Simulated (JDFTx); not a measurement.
**HgF2 under changes of volume**

One of the cells (14.169 Å³/atom); the others are scaled copies at fixed shape and fractional positions:

```
Hg F
1.0
     0.00000    2.77000    2.77000
     2.77000    0.00000    2.77000
     2.77000    2.77000    0.00000
Hg F
1 2
Direct
  0.00000 0.00000 0.00000
  0.75000 0.75000 0.75000
  0.25000 0.25000 0.25000
```

```yaml
Program: JDFTx 1.7.0 (patched build)
Functional: PBEsol
Potentials_or_basis: PseudoDojo-SR-PBEsol-0.4.1-standard with smoothed tails
Cutoff: 1143 eV
Density_cutoff: 9143 eV
k_mesh: 8 × 8 × 8
Occupations: fermi-dirac, width 0.05 eV
Spin: no spin polarisation
```

| volume (Å³/atom) | energy over the lowest point (meV/atom) | pressure (GPa) |
| --- | --- | --- |
| 13.319 | 15.98 | 6.8 |
| 13.603 | 6.31 | 4.1 |
| 13.886 | 1.16 | 1.7 |
| 14.169 | 0.00 | -0.4 |
| 14.453 | ? | ? |
| 14.736 | 7.90 | -3.9 |
| 15.019 | 16.18 | -5.4 |

Q: What does the run at 14.453 Å³/atom give?

A: Energy over the lowest point 2.38 meV/atom; pressure -2.3 GPa.

Worked out: A Birch-Murnaghan fit of order 3 (a polynomial in V^(-2/3)) to the other rows has its minimum at 14.12 Å³/atom with B0 = V·E''(V) = 102 GPa and B' = 5.0. It gives 2.39 meV/atom at 14.453 Å³/atom, against the run's 2.38, and -dE/dV = -2.3 GPa, against -2.3.

Energies are extrapolated to zero smearing.

Cost: 7 timed runs behind this (PBEsol equation of state; inputs of 3 atoms) took 58 to 68 s of wall time each (median 60 s), on one thread of Intel Xeon 6975P-C (Granite Rapids). Launch command: `jdftx -c 1 -i HgF2.in -o HgF2.out`. The hosts were shared, so the times are rough.
